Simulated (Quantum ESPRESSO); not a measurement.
# TiAu (Pmma) in Quantum ESPRESSO: Hubbard U by linear response with PBEsol+U

Aim: the Hubbard U by linear response of TiAu with PBEsol+U.

All numbers are computed with Quantum ESPRESSO 7.5; they aren't measurements. Logs are shortened: lines on timing, memory, paths and dates and some standing lists are left out, and cuts for length are marked.

### 1 Starting point

The structure is orthorhombic, space group Pmma (No. 51). The conventional cell has a = 4.615 Å, b = 2.955 Å, c = 4.948 Å, α = 90.00°, β = 90.00°, γ = 90.00°. Around Au (site symmetry mm2) lie 8 Ti at 2.83 to 2.90 Å and 4 Au at 2.89 to 2.96 Å. Ti (site symmetry mm2) is surrounded by 8 Au at 2.83 to 2.90 Å and 4 Ti at 2.91 to 2.96 Å.

The cell is a database's computed one.

### 2 Hubbard U by linear response, PBEsol+U

pw.in reads:

```
&CONTROL
  calculation = 'scf'
  prefix = 'pwscf'
  outdir = './tmp'
  pseudo_dir = './pseudo'
  tprnfor = .true.
  tstress = .true.
  disk_io = 'low'
/
&SYSTEM
  ibrav = 0
  nat = 4
  ntyp = 2
  ecutwfc = 45
  ecutrho = 360
  nbnd = 35
  occupations = 'smearing'
  smearing = 'mp'
  degauss = 0.00999582
/
&ELECTRONS
  conv_thr = 8d-10
  electron_maxstep = 120
  mixing_beta = 0.3
/
ATOMIC_SPECIES
Au   196.9666 au_pbesol_v1.uspp.F.UPF
Ti    47.8670 ti_pbesol_v1.4.uspp.F.UPF
CELL_PARAMETERS angstrom
   4.6150713700    0.0000000000    0.0000000000
   0.0000000000    2.9551944000    0.0000000000
   0.0000000000    0.0000000000    4.9475130000
ATOMIC_POSITIONS crystal
Au     0.7500000000    0.5000000000    0.6758895200
Au     0.2500000000    0.5000000000    0.3241104800
Ti     0.7500000000    0.0000000000    0.1798094900
Ti     0.2500000000    0.0000000000    0.8201905100
K_POINTS automatic
4 8 4 0 0 0
HUBBARD {ortho-atomic}
U Au-5d 0.0001
U Ti-3d 0.0001
```

scf2.in reads:

```
&CONTROL
  calculation = 'scf'
  prefix = 'pwscf'
  outdir = './tmp'
  pseudo_dir = './pseudo'
  tprnfor = .true.
  tstress = .true.
  disk_io = 'low'
/
&SYSTEM
  ibrav = 0
  nat = 4
  ntyp = 2
  ecutwfc = 45
  ecutrho = 360
  nbnd = 35
  occupations = 'smearing'
  smearing = 'mp'
  degauss = 0.00999582
/
&ELECTRONS
  conv_thr = 1d-13
  electron_maxstep = 120
  mixing_beta = 0.3
  startingpot = 'file'
  startingwfc = 'file'
/
ATOMIC_SPECIES
Au   196.9666 au_pbesol_v1.uspp.F.UPF
Ti    47.8670 ti_pbesol_v1.4.uspp.F.UPF
CELL_PARAMETERS angstrom
   4.6150713700    0.0000000000    0.0000000000
   0.0000000000    2.9551944000    0.0000000000
   0.0000000000    0.0000000000    4.9475130000
ATOMIC_POSITIONS crystal
Au     0.7500000000    0.5000000000    0.6758895200
Au     0.2500000000    0.5000000000    0.3241104800
Ti     0.7500000000    0.0000000000    0.1798094900
Ti     0.2500000000    0.0000000000    0.8201905100
K_POINTS automatic
4 8 4 0 0 0
HUBBARD {ortho-atomic}
U Au-5d 0.0001
U Ti-3d 0.0001
```

hp.in reads:

```
&INPUTHP
  prefix = 'pwscf'
  outdir = './tmp'
  nq1 = 1
  nq2 = 1
  nq3 = 1
  conv_thr_chi = 1d-06
  niter_max = 80
  iverbosity = 1
  alpha_mix(1) = 0.15
/
```

Potentials or basis: GBRV 1.5 PBEsol.

Started as:

```sh
$ OMP_NUM_THREADS=1 pw.x -in pw.in > pw.out
$ OMP_NUM_THREADS=1 pw.x -in scf2.in > scf2.out
$ OMP_NUM_THREADS=1 hp.x -in hp.in > hp.out
```

pw.out:

```text
This program is part of the open-source Quantum ESPRESSO suite
     for quantum simulation of materials; please cite
[... 9 lines left out ...]
     --------------------
     sticks:   dense  smooth     PW     G-vecs:    dense   smooth      PW
     Sum        1393     699    217                52497    18513    3195

     Using Slab Decomposition

     bravais-lattice index     =            0
     lattice parameter (alat)  =       8.7212  a.u.
     unit-cell volume          =     455.3528 (a.u.)^3
     number of atoms/cell      =            4
     number of atomic types    =            2
     number of electrons       =        46.00
     number of Kohn-Sham states=           35
     kinetic-energy cutoff     =      45.0000  Ry
     charge density cutoff     =     360.0000  Ry
     scf convergence threshold =      8.0E-10
     mixing beta               =       0.3000
     number of iterations used =            8  plain     mixing
     Exchange-correlation= SLA  PW   PSX  PSC
                           (   1   4  10   8   0   0   0)
     Hubbard projectors: ortho-atomic
     Hubbard parameters of DFT+U (Dudarev formulation) in eV:
     U(Au-5d) =  0.0001
     U(Ti-3d) =  0.0001

     Internal variables: lda_plus_u =T, lda_plus_u_kind = 0

     Internal variables: orbital_resolved =F, hub_pot_fix =F, apply_U = F

     celldm(1)=   8.721221  celldm(2)=   0.000000  celldm(3)=   0.000000
     celldm(4)=   0.000000  celldm(5)=   0.000000  celldm(6)=   0.000000

     crystal axes: (cart. coord. in units of alat)
               a(1) = (   1.000000   0.000000   0.000000 )
               a(2) = (   0.000000   0.640336   0.000000 )
               a(3) = (   0.000000   0.000000   1.072034 )

     reciprocal axes: (cart. coord. in units 2 pi/alat)
               b(1) = (  1.000000  0.000000  0.000000 )
               b(2) = (  0.000000  1.561681  0.000000 )
               b(3) = (  0.000000  0.000000  0.932806 )

     PseudoPot. # 1 for Au read from file:
     au_pbesol_v1.uspp.F.UPF
     Pseudo is Ultrasoft + core correction, Zval = 11.0
     Generated by new atomic code, or converted to UPF format
     Using radial grid of  985 points,  7 beta functions with:
                l(1) =   0
                l(2) =   0
                l(3) =   1
                l(4) =   1
                l(5) =   2
                l(6) =   2
                l(7) =   3
     Q(r) pseudized with  6 coefficients,  rinner =    1.900   1.900   1.900
                                                       1.900   1.900   1.900
                                                       1.900

     PseudoPot. # 2 for Ti read from file:
     ti_pbesol_v1.4.uspp.F.UPF
     Pseudo is Ultrasoft + core correction, Zval = 12.0
     Generated by new atomic code, or converted to UPF format
[... 381 lines left out ...]
     ------------------------ ATOM    1 ------------------------
     Tr[ns(  1)] =   9.52101
     eigenvalues:
       0.946  0.950  0.953  0.955  0.956
     eigenvectors (columns):
      -0.584  0.000  0.000  0.000  0.812
      -0.000 -1.000  0.000  0.000  0.000
      -0.000 -0.000 -1.000  0.000  0.000
       0.812 -0.000 -0.000 -0.000  0.584
       0.000  0.000  0.000  1.000 -0.000
     occupation matrix ns (before diag.):
       0.953 -0.000 -0.000  0.005  0.000
      -0.000  0.950 -0.000  0.000  0.000
      -0.000 -0.000  0.953  0.000  0.000
       0.005  0.000  0.000  0.949 -0.000
[... 158 lines left out ...]
   -41.9030 -41.8632 -18.3673 -18.3577 -18.3566 -18.3201 -18.2538 -18.1572
     8.7909   8.7934   8.8696   9.1946   9.3013   9.4369  10.0647  10.6526
    10.7068  11.5829  12.3332  13.5896  13.8827  13.9777  14.1819  15.0262
    15.8212  16.0096  16.8996  17.3625  17.5732  18.6570  18.9844  20.1690
    20.8552  23.0709  23.5725

          k = 0.0000-0.7808-0.4664 (  2320 PWs)   bands (ev):

   -41.9028 -41.8636 -18.3647 -18.3548 -18.3501 -18.3204 -18.2579 -18.1601
     8.7259   8.7606   8.9150   9.0316   9.0527   9.6649  10.0671  10.1808
    10.8067  11.0994  13.1368  13.6308  13.8134  14.2756  14.8153  15.1492
    15.3598  17.0275  17.2306  17.3276  17.3873  18.1603  18.6678  19.3392
    21.7667  22.5876  22.9951
[... 107 lines left out ...]
   -41.8973 -41.8691 -18.3715 -18.3631 -18.3592 -18.3258 -18.2277 -18.1615
     8.5644   8.7801   8.8534   9.3337   9.5701   9.5740   9.7979  10.3461
    10.8702  11.5730  13.1745  13.4948  13.7540  13.9644  14.1125  15.2964
    15.4412  16.4660  16.5075  16.9417  17.8409  18.4781  19.0910  19.2420
    19.6803  22.6537  22.8615

          k = 0.2500-0.7808-0.4664 (  2336 PWs)   bands (ev):

   -41.8971 -41.8694 -18.3706 -18.3632 -18.3570 -18.3257 -18.2263 -18.1612
     8.4235   8.6809   8.7216   9.2593   9.3579   9.5191   9.8021  10.4357
    10.9706  11.3120  13.6114  13.6672  13.8451  14.5184  14.8987  15.3571
    15.4697  16.6142  16.9514  16.9615  17.2816  17.9327  18.1866  18.8085
    20.4874  21.0265  23.1411
[... 91 lines left out ...]
   -41.8882 -41.8882 -18.3850 -18.3850 -18.2965 -18.2965 -18.1861 -18.1861
     8.6023   8.6023   8.8495   8.8495   9.8689   9.8689   9.8782   9.8782
    11.3475  11.3475  12.3915  12.3915  14.1865  14.1865  15.7257  15.7257
    15.9035  15.9035  16.8062  16.8062  17.0581  17.0581  17.7817  17.7817
    21.1908  21.1908  23.7984

          k =-0.5000-0.7808 0.0000 (  2304 PWs)   bands (ev):

   -41.8832 -41.8832 -18.3735 -18.3735 -18.3424 -18.3424 -18.1891 -18.1891
     8.7856   8.7856   9.3414   9.3414   9.7200   9.7200  10.1158  10.1158
    10.7895  10.7895  13.5783  13.5783  13.6623  13.6623  14.1184  14.1184
    15.4250  15.4250  17.2966  17.2966  17.8588  17.8588  18.9160  18.9160
    22.0562  22.0562  24.1913

          k =-0.5000-0.7808 0.2332 (  2324 PWs)   bands (ev):

   -41.8833 -41.8833 -18.3760 -18.3760 -18.3413 -18.3413 -18.1852 -18.1852
     8.5965   8.5965   9.0566   9.0566   9.7232   9.7232   9.9606   9.9606
    11.2423  11.2423  13.5721  13.5721  14.2218  14.2218  14.4930  14.4930
    15.5627  15.5627  17.2192  17.2192  17.6013  17.6013  18.4390  18.4390
    20.8184  20.8184  23.3926

          k =-0.5000-0.7808-0.4664 (  2344 PWs)   bands (ev):

   -41.8834 -41.8834 -18.3785 -18.3785 -18.3401 -18.3401 -18.1814 -18.1814
     8.4346   8.4346   8.8433   8.8433   9.7135   9.7135   9.8500   9.8500
    11.5944  11.5944  13.5872  13.5872  14.9177  14.9177  14.9754  14.9754
    15.6838  15.6838  16.9910  16.9910  17.2343  17.2343  17.9120  17.9120
    20.1478  20.1478  22.8608

     the Fermi energy is    14.9716 ev

!    total energy              =    -467.90939399 Ry
     estimated scf accuracy    <          3.9E-11 Ry
     smearing contrib. (-TS)   =      -0.00065727 Ry
     internal energy E=F+TS    =    -467.90873672 Ry

     The total energy is F=E-TS. E is the sum of the following terms:
     one-electron contribution =     -56.77774196 Ry
     hartree contribution      =      63.95554692 Ry
     xc contribution           =    -159.56710965 Ry
     ewald contribution        =    -315.51944886 Ry
     Hubbard energy            =       0.00001683 Ry

     convergence has been achieved in  17 iterations

     negative rho (up, down):  1.355E-03 0.000E+00

     Forces acting on atoms (cartesian axes, Ry/au):

     atom    1 type  1   force =     0.00000000    0.00000000    0.00485574
     atom    2 type  1   force =     0.00000000    0.00000000   -0.00485574
     atom    3 type  2   force =     0.00000000    0.00000000    0.01352915
     atom    4 type  2   force =     0.00000000    0.00000000   -0.01352915

     Total force =     0.020328     Total SCF correction =     0.000014

     Computing stress (Cartesian axis) and pressure

     negative rho (up, down):  1.355E-03 0.000E+00
          total   stress  (Ry/bohr**3)                   (kbar)     P=      -63.81
  -0.00031601   0.00000000   0.00000000          -46.49        0.00        0.00
   0.00000000  -0.00066131   0.00000000            0.00      -97.28        0.00
   0.00000000   0.00000000  -0.00032398            0.00        0.00      -47.66

=------------------------------------------------------------------------------=
   JOB DONE.
=------------------------------------------------------------------------------=
```

scf2.out:

```text
This program is part of the open-source Quantum ESPRESSO suite
     for quantum simulation of materials; please cite
[... 9 lines left out ...]
     --------------------
     sticks:   dense  smooth     PW     G-vecs:    dense   smooth      PW
     Sum        1393     699    217                52497    18513    3195
[... 794 lines left out ...]
  -0.00031601   0.00000000   0.00000000          -46.49        0.00        0.00
   0.00000000  -0.00066132   0.00000000            0.00      -97.28        0.00
   0.00000000   0.00000000  -0.00032399            0.00        0.00      -47.66

=------------------------------------------------------------------------------=
   JOB DONE.
=------------------------------------------------------------------------------=
```

hp.out:

```text
This program is part of the open-source Quantum ESPRESSO suite
     for quantum simulation of materials; please cite
         "P. Giannozzi et al., J. Phys.:Condens. Matter 21 395502 (2009);
         "P. Giannozzi et al., J. Phys.:Condens. Matter 29 465901 (2017);
         "P. Giannozzi et al., J. Chem. Phys. 152 154105 (2020);
     in publications or presentations arising from this work. More details at
[... 1684 lines left out ...]

     Post-processing calculation of Hubbard parameters ...

     PRINTING TIMING FROM PWSCF ROUTINES:

     PRINTING TIMING FROM HP ROUTINES:

     PRINTING TIMING FROM LR MODULE:

     USPP ROUTINES:

=------------------------------------------------------------------------------=
   JOB DONE.
=------------------------------------------------------------------------------=
```

It took 17 min on 1 thread of Arm Neoverse V1, shared host; peak memory 0.46 GiB.

What came out:

```
Free energy                    : -6366.2316 eV
Pressure                       : -6.4 GPa
Largest force                  : 0.348 eV/Å
Band gap on the k mesh         : none (metal or under the smearing width)
Hubbard U from linear response : 5.39, 5.39, 4.59, 4.59 eV
```

Forces in eV/Å, atoms in the order of the input:
```
Au   0.000  0.000  0.125
Au   0.000  0.000 -0.125
Ti   0.000  0.000  0.348
Ti   0.000  0.000 -0.348
```

Levels at points of the mesh, in eV from the Fermi level:
| k point | band 19 | band 20 | band 21 | band 22 | band 23 | band 24 | band 25 | band 26 | band 27 | band 28 |
| --- | --- | --- | --- | --- | --- | --- | --- | --- | --- | --- |
| (0.00, 0.00, 0.00) | -3.81 | -2.83 | -1.26 | -0.35 | -0.20 | 0.04 | 0.07 | 1.73 | 1.98 | 2.06 |
| (0.00, 0.00, -0.50) | -3.92 | -3.92 | -1.29 | -0.59 | -0.41 | -0.20 | -0.14 | 0.96 | 1.54 | 1.70 |
| (0.00, -0.50, 0.00) | -2.93 | -1.65 | -1.25 | -1.04 | -1.02 | -0.06 | -0.02 | 1.04 | 1.85 | 2.42 |
| (0.00, -0.50, -0.50) | -1.83 | -1.34 | -1.16 | -0.70 | -0.16 | 0.18 | 0.39 | 2.06 | 2.26 | 2.36 |
| (-0.50, 0.00, 0.00) | -3.81 | -3.81 | -0.53 | -0.53 | 0.15 | 0.15 | 0.49 | 0.49 | 1.69 | 1.69 |
| (-0.50, 0.00, -0.50) | -3.72 | -3.72 | -2.70 | -2.70 | -0.55 | -0.55 | 0.64 | 0.64 | 1.28 | 1.28 |
| (-0.50, -0.50, 0.00) | -1.39 | -1.39 | -1.31 | -1.31 | -0.85 | -0.85 | 0.45 | 0.45 | 2.32 | 2.32 |
| (-0.50, -0.50, -0.50) | -1.38 | -1.38 | -0.05 | -0.05 | 0.00 | 0.00 | 0.71 | 0.71 | 2.02 | 2.02 |

Eigenvalues of the final occupation matrices:
```csv
site,spin,trace,eigenvalues
Au 1 5d,each,4.76,0.95 0.95 0.95 0.95 0.96
Au 2 5d,each,4.76,0.95 0.95 0.95 0.95 0.96
Ti 3 3d,each,1.22,0.21 0.23 0.24 0.24 0.29
Ti 4 3d,each,1.22,0.21 0.23 0.24 0.24 0.29
```

Hubbard U from linear response:
| site | manifold | U (eV) |
| --- | --- | --- |
| 1 | Au-5d | 5.39 |
| 2 | Au-5d | 5.39 |
| 3 | Ti-3d | 4.59 |
| 4 | Ti-3d | 4.59 |
On the first site the bare response is -0.144 and the screened one -0.076 eV⁻¹.

Caveat: the k mesh is coarse; the computed U isn't converged in cell size; U without spin polarisation on a metal has little footing; the U is typed as a test and isn't derived for this compound.
